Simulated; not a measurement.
# Calculated O-17 NMR of the central transition for BPO4

Cell: a computed structure from the Materials Project (it need not be an observed phase).

Space group P3_121 (No. 152); a = 4.4610, c = 9.9120 Å, γ = 120.00°.

```csv
site,Wyckoff,site symmetry,x,y,z
B,3a,.2.,0.4656,0.0000,0.3333
P,3b,.2.,0.4648,0.0000,0.8333
O7,6c,1,0.7285,0.1355,0.7189
O8,6c,1,0.2820,0.4054,0.1098
```

One atom of each set is listed.

Method: Kohn–Sham DFT, PBE, plane waves and PAW, scalar-relativistic, 420 eV cutoff, Γ-centred 5×5×2 k-points, Fermi–Dirac smearing 0.02 eV.

O-17 has I = 5/2 and Q = -25.58 mb (Pyykkö 2018); at 23.5 T its Larmor frequency is ν₀ = 135.7 MHz. Only the quadrupole interaction is simulated: positions count from each site's isotropic chemical shift, and J coupling is left out, as are shift anisotropy and dipolar coupling, which fast spinning averages.

(1) What does the O-17 spectrum (fast magic-angle spinning) show for each site?

Answers

(1) 

```json
{"site": "O7", "first shell": "1 B at 1.46 Å, 1 P at 1.52 Å, angle 139°", "C_Q (MHz)": "-7.99", "η": "0.28", "P_Q (MHz)": "8.10", "δ_QIS (ppm)": "-21.4", "breadth (kHz)": "6.64"}
{"site": "O8", "first shell": "1 B at 1.46 Å, 1 P at 1.52 Å, angle 139°", "C_Q (MHz)": "-8.05", "η": "0.27", "P_Q (MHz)": "8.15", "δ_QIS (ppm)": "-21.6", "breadth (kHz)": "6.71"}
```

δ_QIS = −(ν_Q²/30ν₀²)[I(I+1) − 3/4](1 + η²/3) × 10⁶ ppm with ν_Q = 3|C_Q|/[2I(2I−1)]; it falls as 1/B₀² in ppm, and the breadth as 1/B₀ in kHz.

At O7 and O8 V_zz runs parallel to the line that joins its two neighbours (within 4°) in each case.

At this cell the PBE pressure is 10 GPa, so with PBE the cell would grow if it were relaxed. The entry's cell may itself be off. The largest force is 0.7 eV/Å, so the atoms aren't at the calculated equilibrium and relaxing them would move these values.

The run took 37 s of wall time (37 s of CPU time) and 0.41 GiB at its peak, on 1 thread of Arm Neoverse N1 (aarch64; 8 cores open to the job, memory cap 2.5 GiB, no GPU), a shared host with a load of 0.5 a core.
